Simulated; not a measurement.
Relaxed bulk WS2, space group P-6m2 (No. 187):

```
W S
1.0
     3.18110    0.00000    0.00000
    -1.59055    2.75491    0.00000
     0.00000    0.00000   16.95074
W S
1 2
Direct
  0.33333 0.66667 0.00000
  0.66667 0.33333 0.90802
  0.66667 0.33333 0.09198
```

Level of theory: DFT r2SCAN, scalar-relativistic, plane waves, PAW. Cutoff 500 eV, k spacing 0.19 to 0.25 Å⁻¹, dipole correction; no spin polarisation.

Slabs with different planes and terminations (top/bottom plane) are cut from it in 1×1 cells and relaxed. Each holds whole formula units counted by W and an excess Δn of S (negative: a deficit); ΔE is its energy over those formula units in the bulk and the excess in the standard state of S. The formation energy of WS2 is -2.680 eV a formula unit (uncorrected), so Δμ(S) runs from -1.340 eV to 0 if no other compound intervenes.

```csv
slab,A (Å²),Δn(S),ΔE (eV)
"(001) W/W, W2S2",8.76,-2.00,7.514
"(001) S/S, W2S4",8.76,0,0.000
```

Question: Work out each slab's surface energy at the S-rich and S-poor ends.

Answer: γ = [ΔE − Δn·Δμ(S)]/(2A) × 16.02 J/m² per eV/Å², the mean of both faces:

```csv
slab,S-rich (J/m²),S-poor (J/m²)
"(001) W/W, W2S2",6.87,4.42
"(001) S/S, W2S4",0.00,0.00
```

Question: Does the lowest surface change with the conditions?

Answer: No: among these slabs (001) S/S, W2S4 is lowest at both ends, and since each γ is a straight line in Δμ, throughout the range.

Only the planes named were cut, so another facet can lie lower still. Reconstructions in larger cells weren't sought.

The reference crystal is a form of WS2, which isn't its usual structure.

The S/S termination wins because it leaves each S–W–S sheet intact, whereas the W/W termination strips sulfur from the outer faces and breaks strong, polar covalent W–S bonds. The exposed W atoms are left undercoordinated, with d states no longer stabilised by bonding to S p orbitals. Sulfur-poor conditions lower the cost of this deficit, but only from 6.87 to 4.42 J/m², so the bare metal face stays far from competitive.

The value of 0.00 J/m² for S/S shouldn't be read as the cleavage energy of layered WS2, which is small but finite. With a single sheet in a repeat of 16.95074 Å, the reference "bulk" is effectively a stack of isolated monolayers, so cutting between them separates nothing that was bound. The W/W values likewise measure mainly the removal of sulfur from a sheet, not the parting of layers. The preference for a sulfur-covered basal plane is therefore well supported, while the strength of interlayer adhesion is not addressed.

Run times: 7 of the runs behind this needed 10 to 88 s of wall time each (median 41 s), on 1 to 10 threads of various Arm Neoverse and Intel Xeon processors (where recorded). Among them: r2SCAN single point (2 runs, 4 to 6 atoms), 13 to 47 s each on one thread; r2SCAN relaxation (2 runs, 4 to 6 atoms), 39 to 71 s each on one thread; r2SCAN cell relaxation (3 atoms), 88 s on one thread. Launch command of the longest: `dft run input.yaml --threads 1 --pin off --max-ram 2560MiB --backend cpu --events-out ev --progress --plain --runs-dir out`. The times give a sense of scale, and aren't a controlled comparison. Some hosts were shared, so the times are rough. The program was a development build.
